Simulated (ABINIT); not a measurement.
# TaRu (Cmmm) in ABINIT: a series of runs

One crystal, TaRu, is run at these levels: PBE, LDA; tasks: single point.

All numbers are computed with ABINIT 10.8.3 (patched build); they aren't measurements. Logs are shortened: lines on timing, memory, paths and dates and some standing lists are left out, and cuts for length are marked. The log counts tension as positive stress, the text compression.

### 1 Starting point

Symmetry: Cmmm, No. 65, orthorhombic system. The conventional cell has a = 3.308 Å, b = 4.683 Å, c = 4.162 Å, α = 90.00°, β = 90.00°, γ = 90.00°. Ta (site symmetry mmm) is surrounded by 4 Ru at 2.66 Å and 4 Ta at 2.87 Å. Around Ru (site symmetry mmm) lie 4 Ta at 2.66 Å and 4 Ru at 2.87 Å.

The cell comes from a database or a generator and needn't be the stable form of this composition.

### 2 Single point, PBE

Contents of run.abi:

```
# Pseudopotentials
pp_dirpath "./"
pseudos "Ta.GGA_PBE-JTH.xml, Ru.GGA_PBE-JTH.xml"

# Structure
acell 2.8669271063 2.8669271063 4.162423 Angstrom
rprim
     0.5769668843    -0.8167675400     0.0000000000
     0.5769668843     0.8167675400     0.0000000000
     0.0000000000     0.0000000000     1.0000000000
ntypat 2
znucl 73 44
natom 2
typat 1 2
xred
     0.5000000000     0.5000000000     0.5000000000
     0.0000000000     0.0000000000     0.0000000000
chkprim 0
chksymtnons 0
tolsym 1.0e-6

# Plane-wave basis
ecut 625.861884 eV
pawecutdg 45.0
pawxcdev 0

# k points
kptopt 1
ngkpt 10 10 7
nshiftk 1
shiftk 0.0 0.0 0.0

# Exchange and correlation
ixc 11

# Bands and occupations
nband 19
occopt 3
tsmear 0.05 eV

# SCF cycle
nstep 100
tolvrs 1.0e-9

# Output
iomode 3
prtwf 0
prtden 0
prteig 0
prtebands 0
```

Potentials or basis: JTH PAW PBE v2.0.

Started as:

```console
$ abinit run.abi > log 2>&1
```

run.abo:

```text
.Version 10.8.3 of ABINIT
 Symmetries : space group Cm m m (# 65); Bravais oC (1-face-center ortho.)
================================================================================
 Values of the parameters that define the memory need of the present run
     intxc =       0    ionmov =       0      iscf =      17    lmnmax =      18
     lnmax =       6     mgfft =      36  mpssoang =       3    mqgrid =    3001
     natom =       2  nloc_mem =       2    nspden =       1   nspinor =       1
    nsppol =       1      nsym =       8    n1xccc =       1    ntypat =       2
    occopt =       3   xclevel =       2
       mpw =        1164          nfft =       20736          nkpt =         124
 PAW method is used; the additional fine FFT grid is defined by:
   mgfftf=        48    nfftf =     62208
================================================================================
================================================================================

--------------------------------------------------------------------------------
------------- Echo of variables that govern the present computation ------------
--------------------------------------------------------------------------------
 -outvars: echo values of preprocessed input variables --------
            acell      5.4177070538E+00  5.4177070538E+00  7.8658394902E+00 Bohr
              amu      1.80947900E+02  1.01070000E+02
          chkprim           0
      chksymtnons           0
             ecut      2.30000000E+01 Hartree
                       outvar_i_n : Printing only first  50 k-points.
              ixc          11
                       outvar_i_n : Printing only first  50 k-points.
         kptrlatt       10    0    0      0   10    0      0    0    7
          kptrlen      5.41770705E+01
            natom           2
            nband          19
            ngfft          24      24      36
          ngfftdg          36      36      48
             nkpt         124
            nstep         100
             nsym           8
           ntypat           2
                       prtocc : prtvol=0, do not print more k-points.
           occopt           3
        pawecutdg      4.50000000E+01 Hartree
         pawxcdev           0
           prtden           0
        prtebands           0
           prteig           0
            prtwf           0
            rprim      5.7696688430E-01 -8.1676754000E-01  0.0000000000E+00
                       5.7696688430E-01  8.1676754000E-01  0.0000000000E+00
                       0.0000000000E+00  0.0000000000E+00  1.0000000000E+00
          spgroup          65
           tolsym      1.00000000E-06
           tolvrs      1.00000000E-09
           tsmear      1.83746611E-03 Hartree
            typat      1  2
           useylm           1
                       outvars : Printing only first  50 k-points.
           xangst      1.6541220000E+00  0.0000000000E+00  2.0812115000E+00
                       0.0000000000E+00  0.0000000000E+00  0.0000000000E+00
            xcart      3.1258375589E+00  0.0000000000E+00  3.9329197451E+00
                       0.0000000000E+00  0.0000000000E+00  0.0000000000E+00
             xred      5.0000000000E-01  5.0000000000E-01  5.0000000000E-01
                       0.0000000000E+00  0.0000000000E+00  0.0000000000E+00
            znucl       73.00000   44.00000

================================================================================

 chkinp: Checking input parameters for consistency.

================================================================================
== DATASET  1 ==================================================================

--- !DatasetInfo
iteration_state: {dtset: 1, }
dimensions: {natom: 2, nkpt: 124, mband: 19, nsppol: 1, nspinor: 1, nspden: 1, mpw: 1164, }
cutoff_energies: {ecut:  23.0, pawecutdg:  45.0, }
electrons: {nelect:   2.90000000E+01, charge:   0.00000000E+00, occopt:   3.00000000E+00, tsmear:   1.83746611E-03, }
meta: {optdriver: 0, ionmov: 0, optcell: 0, iscf: 17, paral_kgb: 0, }
...

 Exchange-correlation functional for the present dataset will be:
  GGA: Perdew-Burke-Ernzerhof functional - ixc=11
  J.P.Perdew, K.Burke, M.Ernzerhof, PRL 77, 3865 (1996)

 Real(R)+Recip(G) space primitive vectors, cartesian coordinates (Bohr,Bohr^-1):
 R(1)=  3.1258376 -4.4250073  0.0000000  G(1)=  0.1599571 -0.1129942  0.0000000
 R(2)=  3.1258376  4.4250073  0.0000000  G(2)=  0.1599571  0.1129942  0.0000000
 R(3)=  0.0000000  0.0000000  7.8658395  G(3)=  0.0000000  0.0000000  0.1271320
 Unit cell volume ucvol=  2.1759829E+02 bohr^3
 Angles (23,13,12)=  9.00000000E+01  9.00000000E+01  1.09525018E+02 degrees

 Coarse grid specifications (used for wave-functions):

 getcut: wavevector=  0.0000  0.0000  0.0000  ngfft=  24  24  36
         ecut(hartree)=     23.000   => boxcut(ratio)=   2.05195

 Fine grid specifications (used for densities):

[... 49 lines left out ...]

 Cartesian components of stress tensor (hartree/bohr^3)
  sigma(1 1)= -4.48199692E-06  sigma(3 2)=  0.00000000E+00
  sigma(2 2)=  9.29316203E-05  sigma(3 1)=  0.00000000E+00
  sigma(3 3)=  6.02226967E-06  sigma(2 1)=  0.00000000E+00

--- !ResultsGS
iteration_state: {dtset: 1, }
comment   : Summary of ground state results
lattice_vectors:
- [  3.1258376,  -4.4250073,   0.0000000, ]
- [  3.1258376,   4.4250073,   0.0000000, ]
- [  0.0000000,   0.0000000,   7.8658395, ]
lattice_lengths: [   5.41771,    5.41771,    7.86584, ]
lattice_angles: [ 90.000,  90.000, 109.525, ] # degrees, (23, 13, 12)
lattice_volume:   2.1759829E+02
convergence: {deltae:  9.948E-13, res2:  3.328E-11, residm:  1.163E-04, diffor: null, }
etotal    :  -1.54673867E+02
entropy   :   0.00000000E+00
fermie    :   2.54009616E-01
cartesian_stress_tensor: # hartree/bohr^3
- [ -4.48199692E-06,   0.00000000E+00,   0.00000000E+00, ]
- [  0.00000000E+00,   9.29316203E-05,   0.00000000E+00, ]
- [  0.00000000E+00,   0.00000000E+00,   6.02226967E-06, ]
pressure_GPa:  -9.2649E-01
xred      :
- [  5.0000E-01,   5.0000E-01,   5.0000E-01, Ta]
- [  0.0000E+00,   0.0000E+00,   0.0000E+00, Ru]
cartesian_forces: # hartree/bohr
- [ -0.00000000E+00,  -0.00000000E+00,  -0.00000000E+00, ]
- [ -0.00000000E+00,  -0.00000000E+00,  -0.00000000E+00, ]
force_length_stats: {min:   0.00000000E+00, max:   0.00000000E+00, mean:   0.00000000E+00, }
...

 Integrated electronic density in atomic spheres:
 ------------------------------------------------
 Atom  Sphere_radius  Integrated_density
    1        2.41973         10.61730823
    2        2.21047         13.72052933

================================================================================

 ----iterations are completed or convergence reached----

 Mean square residual over all n,k,spin=   16.692E-08; max=  11.627E-05
 reduced coordinates (array xred) for    2 atoms
       0.500000000000      0.500000000000      0.500000000000
       0.000000000000      0.000000000000      0.000000000000
 rms dE/dt=  0.0000E+00; max dE/dt=  0.0000E+00; dE/dt below (all hartree)
    1       0.000000000000      0.000000000000      0.000000000000
    2       0.000000000000      0.000000000000      0.000000000000

 cartesian coordinates (angstrom) at end:
    1      1.65412200003713     0.00000000000000     2.08121150000000
    2      0.00000000000000     0.00000000000000     0.00000000000000

 cartesian forces (hartree/bohr) at end:
    1     -0.00000000000000    -0.00000000000000    -0.00000000000000
    2     -0.00000000000000    -0.00000000000000    -0.00000000000000
 frms,max,avg= 0.0000000E+00 0.0000000E+00   0.000E+00  0.000E+00  0.000E+00 h/b

 cartesian forces (eV/Angstrom) at end:
    1     -0.00000000000000    -0.00000000000000    -0.00000000000000
    2     -0.00000000000000    -0.00000000000000    -0.00000000000000
 frms,max,avg= 0.0000000E+00 0.0000000E+00   0.000E+00  0.000E+00  0.000E+00 e/A
 length scales=  5.417707053848  5.417707053848  7.865839490179 bohr
              =  2.866927106300  2.866927106300  4.162423000000 angstroms
 Fermi (or HOMO) energy (hartree) =   0.25401   Average Vxc (hartree)=  -0.46845
 Eigenvalues (hartree) for nkpt= 124  k points:
 kpt#   1, nband= 19, wtk=  0.00143, kpt=  0.0000  0.0000  0.0000 (reduced coord)
  -2.41692   -2.24379   -1.31862   -1.31090   -1.30452   -1.01395   -0.99826   -0.99314
  -0.04744    0.05421    0.12065    0.15600    0.19506    0.24171    0.24304    0.29024
   0.34595    0.38424    0.39103
      occupation numbers for kpt#   1
   2.00000    2.00000    2.00000    2.00000    2.00000    2.00000    2.00000    2.00000
   2.00000    2.00000    2.00000    2.00000    2.00000    1.99753    1.99490    0.00000
   0.00000    0.00000    0.00000
 prteigrs : prtvol=0 or 1, do not print more k-points.

--- !EnergyTerms
iteration_state     : {dtset: 1, }
comment             : Components of total free energy in Hartree
kinetic             :  1.75100572176513E+01
hartree             :  2.40229158271015E+01
xc                  : -1.20477928475731E+01
Ewald energy        : -1.27702924663812E+02
psp_core            :  1.45358563355674E+01
local_psp           : -6.13284260924697E+01
PAW spherical_terms : -9.66281885070362E+00
internal            : -1.54673133074238E+02
'-kT*entropy'       : -7.29855680667032E-04
total_energy        : -1.54673862929919E+02
total_energy_eV     : -4.20889022634395E+03
...

--- !EnergyTermsDC
iteration_state     : {dtset: 1, }
comment             : '"Double-counting" decomposition of free energy'
band_energy         : -2.13573338566305E+01
Ewald energy        : -1.27702924663812E+02
psp_core            :  1.45358563355674E+01
xc_dc               : -2.69909756801895E+01
PAW spherical_terms :  6.84224117452109E+00
internal            : -1.54673136690544E+02
'-kT*entropy'       : -7.29855680667032E-04
total_energy_dc     : -1.54673866546224E+02
total_energy_dc_eV  : -4.20889032474863E+03
...

--- !EnergyTermsWithPAWCore
iteration_state     : {dtset: 1, }
comment             : 'Components of total free energy, including PAW core contributions'
Total energy        : -2.01360170011673E+04
Total energy DC     : -2.01360170047836E+04
Total energy (eV)   : -5.47928936074403E+05
Total energy DC (eV): -5.47928936172807E+05
...

 Cartesian components of stress tensor (hartree/bohr^3)
  sigma(1 1)= -4.48199692E-06  sigma(3 2)=  0.00000000E+00
  sigma(2 2)=  9.29316203E-05  sigma(3 1)=  0.00000000E+00
  sigma(3 3)=  6.02226967E-06  sigma(2 1)=  0.00000000E+00

-Cartesian components of stress tensor (GPa)         [Pressure= -9.2649E-01 GPa]
- sigma(1 1)= -1.31864902E-01  sigma(3 2)=  0.00000000E+00
- sigma(2 2)=  2.73414267E+00  sigma(3 1)=  0.00000000E+00
- sigma(3 3)=  1.77181291E-01  sigma(2 1)=  0.00000000E+00

== END DATASET(S) ==============================================================
================================================================================

 -outvars: echo values of variables after computation  --------
            acell      5.4177070538E+00  5.4177070538E+00  7.8658394902E+00 Bohr
           etotal     -1.5467386655E+02
            fcart     -0.0000000000E+00 -0.0000000000E+00 -0.0000000000E+00
                      -0.0000000000E+00 -0.0000000000E+00 -0.0000000000E+00
            rprim      5.7696688430E-01 -8.1676754000E-01  0.0000000000E+00
                       5.7696688430E-01  8.1676754000E-01  0.0000000000E+00
                       0.0000000000E+00  0.0000000000E+00  1.0000000000E+00
           strten     -4.4819969188E-06  9.2931620321E-05  6.0222696704E-06
                       0.0000000000E+00  0.0000000000E+00  0.0000000000E+00
           xangst      1.6541220000E+00  0.0000000000E+00  2.0812115000E+00
                       0.0000000000E+00  0.0000000000E+00  0.0000000000E+00
             xred      5.0000000000E-01  5.0000000000E-01  5.0000000000E-01
                       0.0000000000E+00  0.0000000000E+00  0.0000000000E+00
 Calculation completed.
```

Run time: 1.7 min. Hardware: 1 thread of Arm Neoverse V1, shared host; peak memory 0.18 GiB.

What came out:

```
Free energy                                           : -4208.8903 eV
Pressure                                              : -0.9 GPa
Band gap on the k mesh                                : none (metal or under the smearing width)
Valence electrons inside the program's atomic spheres : Ta 10.62; Ru 13.72
```

[end of part 1 of 2]
